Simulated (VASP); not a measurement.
The system is NbRh.

```xyz
4
Lattice="4.5100 0.0000 0.0000 0.0000 2.8130 0.0000 0.0000 0.0000 4.8080" Properties=species:S:1:pos:R:3 pbc="T T T"
Rh    3.3825    1.4065    1.5770
Rh    1.1275    1.4065    3.2310
Nb    3.3825    0.0000    3.9329
Nb    1.1275    0.0000    0.8751
```

* Program: VASP 6.6.1
* Task: relaxation of cell and atoms
* Functional: PBE
* Potentials or basis: VASP PAW PBE potentials, release 64 (Rh_GW, Nb_sv_GW)
* Cutoff: 600 eV
* k mesh: 5 × 7 × 5
* Occupations: fermi-dirac, width 0.05 eV
* Spin: no spin polarisation

At the start: pressure 9.7 GPa; volume 15.25 Å³/atom.

Question: How do energy, volume and symmetry change on relaxing?

Answer: Over 11 steps the energy falls by 41.5 meV/atom and the volume is 15.91 Å³/atom (+4.4 %); space group Pmma (No. 51, to 0.05 Å).

Step by step:
```tsv
step	energy change (eV)	largest force (eV/Å)	pressure (GPa)	volume (Å³)
1	0.0000	0.7285	9.70	61.00
2	0.2015	0.4289	-16.46	69.50
3	-0.1027	0.5148	-1.70	63.96
4	-0.1028	0.5203	-1.35	63.86
5	-0.1404	0.2842	-0.14	63.57
6	-0.1458	0.2064	0.60	63.41
7	-0.1610	0.1295	-0.65	63.81
8	-0.1634	0.0849	-1.34	64.04
9	-0.1588	0.0505	2.62	62.97
10	-0.1657	0.0389	0.08	63.64
11	-0.1661	0.0125	0.04	63.66
```

Final structure:
```
Rh Nb
1.0
     4.58330    0.00000    0.00000
     0.00000    2.83454    0.00000
     0.00000    0.00000    4.89997
Rh Nb
2 2
Cartesian
  3.4375 1.4173 1.5274
  1.1458 1.4173 3.3725
  3.4375 0.0000 3.9332
  1.1458 0.0000 0.9668
```

Timing: the PBE cell relaxation behind this (4 atoms in its input) took 11 min of wall time on one MPI rank of AMD EPYC 9R45 (Zen 5). The command was `mpirun -np 1 vasp_std > vasp.out`. The host was shared with other jobs.
